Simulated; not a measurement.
# BaO (Fm-3m): a series of runs

One crystal, BaO, is run at these levels: PBE; tasks: band structure.

All numbers are computed with an electronic-structure code; they aren't measurements. Logs are shortened: lines on timing, memory, paths and dates and some standing lists are left out, and cuts for length are marked.

### 1 Starting point

It takes space group Fm-3m (No. 225, cubic). The conventional cell has a = 5.500 Å, b = 5.500 Å, c = 5.500 Å, α = 90.00°, β = 90.00°, γ = 90.00°. Ba (site symmetry m-3m) is surrounded by 6 O at 2.75 Å. O (site symmetry m-3m) is surrounded by 6 Ba at 2.75 Å.

### 2 Band structure, PBE

File input.yaml:

```yaml
crystal:
  lattice:
    - [0.0, 2.75, 2.75]
    - [2.75, 0.0, 2.75]
    - [2.75, 2.75, 0.0]
  atoms:
    - { symbol: Ba, position: [0.0, 0.0, 0.0] }
    - { symbol: O, position: [0.5, 0.5, 0.5] }
hamiltonian:
  xc: pbe
  pseudopotentials: { kind: paw }
kpoints:
  mp_grid: { grid: [8, 8, 8] }
  band_path:
    path:
      - [[0.0, 0.0, 0.0], [0.5, 0.0, 0.5], [0.5, 0.25, 0.75], [0.375, 0.375, 0.75], [0.0, 0.0, 0.0], [0.5, 0.5, 0.5], [0.625, 0.25, 0.625], [0.5, 0.25, 0.75], [0.5, 0.5, 0.5], [0.375, 0.375, 0.75]]
      - [[0.625, 0.25, 0.625], [0.5, 0.0, 0.5]]
    npoints: 14
scf:
  occupations: { method: fermi_dirac, width: 0.05 }
  n_extra_bands: 6
output:
  forces: true
  stress: true
  eigenvalues: true
  fatbands: false
```

Potentials or basis: built-in PAW.

On the command line:

```console
$ dft run input.yaml --threads 2 --pin off --max-ram 5632MiB --backend cpu --events-out ev --progress --plain --runs-dir out
```

What it wrote:

```text
Warning: RAYON_NUM_THREADS=2 ignored (pool sized by the plan → 2); use --threads N
scf.n_extra_bands = 6 over 8 filled bands (N_el = 16.0): the run solves 14 bands
Engine: dft, aarch64-unknown-linux-gnu
Pseudopotentials: kind: paw
Pseudopotential: Ba, paw, valence charge 10, recommended cutoff 420 eV (normal), Ba.paw
Pseudopotential: O, paw, valence charge 6, recommended cutoff 420 eV (normal), O.paw
Functional definition: PBE
  parameter kappa = 0.804
  parameter beta = 0.06672455060314922
  exchange = pbe_x(kappa = kappa, mu = beta*pi^2/3)
  correlation = pbe_c(beta = beta)
Crystal: 2 atoms, lattice volume = 41.594 Å³
Basis set: ecut = 420 eV, 869 PW (Γ), exchange–correlation on 54×54×54 points (8 copies of the dense FFT grid, shifted against one another)
Bands: 14, of which v1, the nominal top of the filled ones, is band 8 counted from 1 (7 counted from 0)
Symmetry: 48 space group operations
Space group: Fm-3m (ITA 225), of the structure as read, at distance tolerance 3.5e-5 Å
k-points: 29 of 512
Non-local potential: Ba, projectors of the file, l = 0: 3, l = 1: 2, l = 2: 2, l = 3: 2
Non-local potential: O, projectors of the file, l = 0: 2, l = 1: 2, l = 2: 1
PAW form: soft (Blöchl's): semilocal exchange-correlation on the pseudo side does not see the compensation charge
PAW one-centre angular grid: Ba, 194 points (default); XC on 64 Gauss nodes
PAW one-centre angular grid: O, 110 points (default); XC on 64 Gauss nodes
Initial density: superposition of atomic densities (neutral atoms: chi_scale 0, normalization atom), corrected by the library's trained network
Initial wavefunctions: pseudopotential atomic-orbital guess
Functional: x = pbe(κ = 0.804, μ = 0.2195149727645171), c = pbe(β = 0.06672455060314922)
SCF iter   1: F=—  HF=-6519.530528 eV  |F-HF|=—  |Δ(HF+E_count)|=         —  Δρ=6.66e-4  dr2=9.65e-5  ethr=1.77e-3  ⟨swp⟩=7.9  Hψ=3119  notcnv=0  defer=5
preconditioner: auto → none  [insulator: Δε(μ)=1.952 eV  Ē_g=14.314 eV  σ=0.050 eV  W_gap=1.00  n_scr=14 (ndim 8)  ℏωp=21.5 eV  f_vac=0.000  D(μ)=0.00/eV (n_scr^D=0)  ε∞_Penn≈3.3]
SCF iter   2: F=—  HF=-6519.530926 eV  |F-HF|=—  |Δ(HF+E_count)|=   3.98e-4  Δρ=1.11e-3  dr2=6.18e-4  ethr=6.03e-7  ⟨swp⟩=2.1  Hψ=875  notcnv=0  defer=14
SCF iter   3: F=—  HF=-6519.530895 eV  |F-HF|=—  |Δ(HF+E_count)|=   3.14e-5  Δρ=7.44e-4  dr2=2.90e-4  ethr=6.03e-7  ⟨swp⟩=2.1  Hψ=422  notcnv=0  defer=15
SCF iter   4: F=—  HF=-6519.530880 eV  |F-HF|=—  |Δ(HF+E_count)|=   1.47e-5  Δρ=1.63e-4  dr2=9.35e-6  ethr=6.03e-7  ⟨swp⟩=2.0  Hψ=441  notcnv=0  defer=15
SCF iter   5: F=—  HF=-6519.530916 eV  |F-HF|=—  |Δ(HF+E_count)|=   3.65e-5  Δρ=3.36e-4  dr2=5.79e-5  ethr=5.84e-8  ⟨swp⟩=2.2  Hψ=594  notcnv=0  defer=15
SCF iter   6: F=—  HF=-6519.530906 eV  |F-HF|=—  |Δ(HF+E_count)|=   1.02e-5  Δρ=1.35e-4  dr2=9.45e-6  ethr=5.84e-8  ⟨swp⟩=2.0  Hψ=441  notcnv=0  defer=15
SCF iter   7: F=—  HF=-6519.530904 eV  |F-HF|=—  |Δ(HF+E_count)|=   1.89e-6  Δρ=3.32e-5  dr2=5.47e-7  ethr=5.84e-8  ⟨swp⟩=2.0  Hψ=414  notcnv=0  defer=15
SCF iter   8: F=-6519.530904 eV  HF=-6519.530904 eV  |F-HF|=1.89e-8  |Δ(HF+E_count)|=   8.91e-8  Δρ=6.34e-6  dr2=2.11e-8  ethr=6.25e-10  ⟨swp⟩=7.2  Hψ=2391  notcnv=0
SCF 1 converged in 8 iterations: F = -6519.530904 eV  dr2 = 2.11e-8
NSCF: frozen V_eff on 142 k-points
SCF converged after 8 iterations
Free energy (F): -6519.530904 eV
Harris-Foulkes:  -6519.530904 eV  (|F-HF|=1.89e-8)
Internal energy: -6519.530904 eV  (E = F + TS)
E sigma→0 (E₀):  -6519.530904 eV
Fermi energy:    9.886095 eV
--- Per-component energies (eV) ---
  E_band       = -10.471244
  E_kinetic    = 345.765939
  E_local      = -552.962554  (includes V_loc(G=0)·N_el)
  E_nonlocal   = 105.123861
  E_hartree    = 197.718654
  E_xc         = -244.249457
  E_vxc        = -232.889937  (∫ρ·V_xc dr)
  E_paw        = -5383.494759  (= ΣΔE_a)
  E_vpaw       = -70.945171  (= ΣTr[D̂ρ^β])
  E_aug_tail   = 0.002401  (compensation charges beyond the density's cutoff)
  E_ewald      = -987.434990
  E_smearing   = -0.000000  (= −TS)
  E_closure    = -0.000000  (closes the sum)
  Σ components = -6519.530904   (vs F -6519.530904, Δ=0.00e0)
--- Forces (eV/Å), atoms counted from 1 ---
  atom   1  Ba    -0.00000000    -0.00000000    -0.00000000
  atom   2  O      0.00000000    -0.00000000    -0.00000000
  max |Σ_I F_I| component: 3.47e-29 eV/Å
--- Stress (GPa, compression-positive) ---
        3.020561       0.000000       0.000000
        0.000000       3.020561       0.000000
        0.000000      -0.000000       3.020561
  P = ⅓ Tr σ = 3.0206 GPa (30.206 kbar)
--- Band table (eV; the first three rows and the last of 29) ---
  k-point 0: bands = ["-16.9345", "-6.2005", "-1.4102", "-1.4102", "-1.4102", "8.3679", "8.3679", "8.3679", "12.5708", "13.6143", "13.6143", "13.6143", "15.9335", "15.9335"]
  k-point 1: bands = ["-16.8948", "-6.3139", "-1.4504", "-1.4290", "-1.4290", "8.0582", "8.1844", "8.1844", "13.1804", "13.4294", "13.8816", "13.8816", "16.3094", "16.3094"]
  k-point 2: bands = ["-16.7965", "-6.5887", "-1.5411", "-1.4734", "-1.4734", "7.4715", "7.7879", "7.7879", "13.2557", "14.6168", "14.6168", "14.7789", "17.2005", "17.2005"]
  k-point 28: bands = ["-16.5700", "-6.6104", "-2.5424", "-2.5424", "-1.4858", "7.4439", "8.6489", "8.6489", "13.4054", "13.4054", "15.8639", "18.2582", "18.4456", "18.4456"]
```

It took 1.5 s on 2 threads of Arm Neoverse V2, shared host; peak memory 0.29 GiB.

What came out:

* Free energy: -6519.5309 eV
* Pressure: 3.0 GPa
* Band gap on the k mesh: 1.97 eV, direct
* Band gap along the path: 1.97 eV, direct

Levels at the corners of the path, in eV from the valence-band top:
```csv
point,band 6,band 7,band 8,band 9,band 10,band 11
Γ,-0.52,-0.52,-0.52,3.69,4.73,4.73
X,-0.26,-0.26,0.00,1.97,6.10,8.49
W,-1.44,-0.23,-0.23,4.52,4.52,6.98
K,-1.01,-0.83,-0.16,3.37,6.42,7.14
Γ,-0.52,-0.52,-0.52,3.69,4.73,4.73
L,-2.06,-1.57,-1.57,4.98,7.27,7.27
U,-1.01,-0.83,-0.16,3.37,6.42,7.14
W,-1.44,-0.23,-0.23,4.52,4.52,6.98
L,-2.06,-1.57,-1.57,4.98,7.27,7.27
K,-1.01,-0.83,-0.16,3.37,6.42,7.14
U,-1.01,-0.83,-0.16,3.37,6.42,7.14
X,-0.26,-0.26,0.00,1.97,6.10,8.49
```

Caveat: spin-orbit coupling is left out, which moves the levels of the heavy elements.

### 3 Band structure, PBE, spin-orbit coupling, no magnetisation

input.yaml: that of step 2 with these lines changed.

```diff
@@ -10,5 +10,8 @@
   xc: pbe
-  pseudopotentials: { kind: paw }
+  pseudopotentials: { kind: paw_fr }
+magnetization:
+  noncollinear: true
+  spin_orbit: true
 kpoints:
-  mp_grid: { grid: [8, 8, 8] }
+  mp_grid: { grid: [6, 6, 6] }
   band_path:
```

Potentials or basis: built-in PAW.

On the command line:

```console
$ dft run input.yaml --threads 2 --pin off --max-ram 5632MiB --backend cpu --events-out ev --progress --plain --runs-dir out
```

Run time: 8.1 s. Hardware: 2 threads of Arm Neoverse V2, shared host; peak memory 0.4 GiB.

It converged, with:

```
Free energy             : -6524.2940 eV
Pressure                : 3.0 GPa
Band gap on the k mesh  : 1.93 eV, direct
Band gap along the path : 1.93 eV, direct
```

Levels at the corners of the path, in eV from the valence-band top:
```
point  band 13  band 14  band 15  band 16  band 17  band 18  band 19  band 20
    Γ    -0.52    -0.52    -0.52    -0.52     3.65     3.65     4.66     4.66
    X    -0.22    -0.22     0.00     0.00     1.93     1.93     6.07     6.07
    W    -0.38    -0.38    -0.17    -0.17     4.47     4.47     4.49     4.49
    K    -0.86    -0.86    -0.19    -0.19     3.33     3.33     6.38     6.38
    Γ    -0.52    -0.52    -0.52    -0.52     3.65     3.65     4.66     4.66
    L    -1.62    -1.62    -1.61    -1.61     4.94     4.94     7.17     7.17
    U    -0.86    -0.86    -0.19    -0.19     3.33     3.33     6.38     6.38
    W    -0.38    -0.38    -0.17    -0.17     4.47     4.47     4.49     4.49
    L    -1.62    -1.62    -1.61    -1.61     4.94     4.94     7.17     7.17
    K    -0.86    -0.86    -0.19    -0.19     3.33     3.33     6.38     6.38
    U    -0.86    -0.86    -0.19    -0.19     3.33     3.33     6.38     6.38
    X    -0.22    -0.22     0.00     0.00     1.93     1.93     6.07     6.07
```
